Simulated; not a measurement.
Crystal: TiSeS.

```
Se Ti S
1.0
     3.48827    0.00000    0.00000
    -1.74413    3.02093    0.00000
     0.00000    0.00000    6.18189
Se Ti S
1 1 1
Direct
  0.66667 0.33333 0.24321
  0.33333 0.66667 0.98598
  0.00000 0.00000 0.77081
```

The cell comes from a database or a generator and needn't be the stable form of this composition.

Base run:

```yaml
Program: an electronic-structure code
Functional: r2SCAN
Potentials_or_basis: built-in PAW
Cutoff: "500 eV (not typed: the program's choice for these potentials)"
k_mesh: 7 × 7 × 4
Occupations: fermi-dirac, width 0.05 eV
Spin: no spin polarisation
```

Its results: band gap on the k mesh none (metal or under the smearing width); pressure 0.0 GPa; largest force 0.039 eV/Å.

Problem. The run is repeated on the same cell with these changes: functional from r2SCAN to LDA; cutoff from 500 eV (not typed: the program's choice for these potentials) to 420 eV (not typed: the program's choice for these potentials). What comes out?

Solution. Band gap on the k mesh none (metal or under the smearing width); pressure -5.2 GPa; largest force 0.300 eV/Å.

Caveats: the PAW data sets come from PBE, with cores solved anew for the run's functional, which leaves a small shift of forces and pressure.

Wall time of the runs with 3 atoms in the input: LDA band structure, 11 s; r2SCAN band structure, 15 s. They ran on one thread of Intel Xeon at 2.3 GHz. The times give a sense of scale, and aren't a controlled comparison. The hosts were shared with other jobs. The program was a development build.
